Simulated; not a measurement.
As under changes of volume

One of the cells (19.764 Å³/atom); the others are scaled copies at fixed shape and fractional positions:

```
As
1.0
     2.70368    0.00000    0.00000
     0.00000    2.70368    0.00000
     0.00000    0.00000    2.70368
As
1
Direct
  0.50000 0.50000 0.50000
```

This isn't the form of As at room conditions, which is rhombohedral.

```yaml
Program: an electronic-structure code
Functional: r2SCAN
Potentials_or_basis: all-electron LAPW, scalar-relativistic
Cutoff: 237 eV (chosen from the basis error)
Basis_error_allowed: 0.001 eV/atom
k_mesh: 10 × 10 × 10
Occupations: fermi-dirac, width 0.05 eV
Spin: no spin polarisation
```

```csv
volume (Å³/atom),energy over the lowest point (meV/atom),pressure (GPa)
18.578,20.66,6.2
18.973,8.38,3.8
19.368,1.70,1.7
19.764,0.00,-0.2
20.159,2.67,-1.9
20.554,?,?
20.949,18.98,-4.7
```

Problem. What does the run at 20.554 Å³/atom give?

Solution. Energy over the lowest point 9.13 meV/atom; pressure -3.3 GPa.

Worked out: A Birch-Murnaghan fit of order 3 (a polynomial in V^(-2/3)) to the other rows has its minimum at 19.71 Å³/atom with B0 = V·E''(V) = 89 GPa and B' = 5.5. It gives 9.14 meV/atom at 20.554 Å³/atom, against the run's 9.13, and -dE/dV = -3.3 GPa, against -3.3.

Energies are extrapolated to zero smearing.

Time and hardware: 7 timed runs behind this (r2SCAN single point) took 4.6 to 6.1 s of wall time each (median 4.9 s), on one thread of Arm Neoverse V2. Launch command: `dft run input.yaml --threads 1 --pin off --max-ram 3072MiB --backend cpu --events-out ev --progress --plain --runs-dir out`. The hosts were shared, so the times are rough. The program was a development build.
